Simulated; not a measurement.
## What moves the pressure of LiPt?

```yaml
crystal:
  lattice:
    - [2.74628, 0.00000, 0.00000]
    - [-1.37314, 2.37835, 0.00000]
    - [0.00000, 0.00000, 4.17047]
  atoms:
    - { symbol: Li, position: [0.00000, 0.00000, 0.50000] }
    - { symbol: Pt, position: [0.66667, 0.33333, 0.00000] }
```

Atom numbers follow the list: Li1, Pt2.

The cell is the one relaxed in the Materials Project (mp-11807), not relaxed further here; entries there can be hypothetical.

Spin polarisation is left out, and whether a magnetic state lies lower isn't shown here.

Method: DFT, PBE, all-electron LAPW, scalar-relativistic.

Numerical set-up: a Γ-centred 14×14×8 k mesh, Fermi–Dirac smearing of 0.03 eV, basis error target 0.5 meV/atom, no spin polarisation.

Spin–orbit coupling is off unless a change turns it on.

In this reference run the pressure is 2.5 GPa (positive in compression). Each change below is made alone, on the same k mesh, with fractional coordinates held unless an atom is moved; x, y and z are the Cartesian axes.

(1) Order the changes by the shift of the pressure, most negative first.
A. x and y strained by +3 %, z held
B. spin-orbit coupling on
C. no relativity
D. xy engineering shear strain of +1 %
E. volume scaled by 0.975
F. volume scaled by 1.025

Results:

(1) A (-7.7 GPa), F (-3.2 GPa), B (-0.5 GPa), D (0.0 GPa), E (+3.7 GPa), C (+18.5 GPa).

Run times: 7 timed runs behind this (inputs of 2 atoms) took 27 s to 5.5 min of wall time each (median 40 s), on one thread of various Arm Neoverse and Intel Xeon processors. Launch command: `dft run input.yaml --threads 1 --pin off --max-ram 2048MiB --backend cpu --events-out ev --progress --plain --runs-dir out`. The hosts were shared with other jobs. The program was a development build.
